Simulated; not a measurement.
LaF₃

Computed with an electronic-structure code (plane waves, PAW, 420 eV cutoff): PBE with spin–orbit coupling, two-component spinors, 8×8×8 k-mesh, Gaussian smearing of 0.05 eV. The datasets are the program's generated set soft_2.

```
CELL_PARAMETERS angstrom
-1.94280 1.94280 3.34067
1.94280 -1.94280 3.34067
1.94280 1.94280 -3.34067
ATOMIC_POSITIONS crystal
La 0.00000 0.00000 0.00000
F 0.25000 0.75000 0.50000
F 0.75000 0.25000 0.50000
F 0.50000 0.50000 0.00000
```

The chain of runs began from a cell from COD that may be a prediction, expanded in volume.

The run above is the reference. The same cell was run again with other input settings; several of them aren't fit for production, so the rows show the settings' effect and aren't properties of the material.

| keys changed | outcome | ΔE (meV/atom) | P (GPa) | gap on the mesh (eV) | cell moment (μB) | largest force component (eV/Å) | SCF iterations | rough core-seconds | new warnings |
| --- | --- | --- | --- | --- | --- | --- | --- | --- | --- |
| none (reference) | converged | 0.0 | 0.0 | 4.86 | 0.00 (no moment typed) | 0.000 | – | – | – |
| hamiltonian.hubbard: {"sites": [{"species": "La", "l": "f", "u_eff": 2.0}], "double_counting": "fll"}; scf.lower_state_search: "standard"; scf.mixing.algorithm: "msr1"; scf.mixing.beta: 0.2 | converged | – | 0.7 | 5.32 | 0.00 (no moment typed) | 0.000 | 10 | 29 | – |
| basis.ecutwfc: 420 → "29.4 Ry"; basis.xc_grid: 4 | converged | 6.8 | 0.0 | 4.86 | 0.00 (no moment typed) | 0.000 | 10 | 12 | cutoff below recommended |
| scf.occupations.method: "gaussian" → "methfessel_paxton"; scf.occupations.width: 0.05 → 0.1; scf.algorithm: "density_mixing"; hamiltonian.xc: "pbe" → "lda" | converged | – | -11.1 | 4.85 | 0.00 (no moment typed) | 0.000 | 11 | 14 | – |
| scf.occupations.method: "gaussian" → "cold"; scf.occupations.width: 0.05 → 0.025 | converged | 0.0 | 0.0 | 4.86 | 0.00 (no moment typed) | 0.000 | 10 | 12 | – |
| scf.occupations.method: "gaussian" → "methfessel_paxton" | converged | 0.0 | 0.0 | 4.86 | 0.00 (no moment typed) | 0.000 | 10 | 16 | – |

These changes also left energy (to 0.1 meV/atom), pressure, gap, moment and forces as in the reference: crystal.symmetry: {"detect": false}.

ΔE is the energy with the smearing extrapolated to zero. It is left out where the change alters the Hamiltonian or the spin treatment. The varied runs start from atomic densities (corrected by the program's trained start where that serves), with the default search for lower states unless a row changes it.

Question: What happens with these changes: scf.convergence.dr2_threshold: 1e-05?

Answer: outcome converged, ΔE (meV/atom) 0.0, P (GPa) 0.0, gap on the mesh (eV) 4.85, cell moment (μB) 0.00 (no moment typed), largest force component (eV/Å) 0.000, SCF iterations 8, rough core-seconds 15, new warnings force scf threshold loose; stress scf threshold loose.

Question: What happens with these changes: hamiltonian.xc: "pbe" → "r2scan"; basis.ecutrho_ratio: 4 → 12?

Answer: outcome converged, P (GPa) -3.4, gap on the mesh (eV) 5.67, cell moment (μB) 0.00 (no moment typed), largest force component (eV/Å) 0.000, SCF iterations 8, rough core-seconds 25, new warnings cutoff below recommended.

1 further run (cut off, refused for memory, with changed atoms or starts, or in doubt) is left out.

Of the reference: Kohn–Sham gaps of semilocal functionals lie under measured ones, often by a third or more.

Hardware for the timed runs behind this: 4 threads of Intel Xeon Platinum 8488C (Sapphire Rapids). The hosts were shared, and the program was a development build.
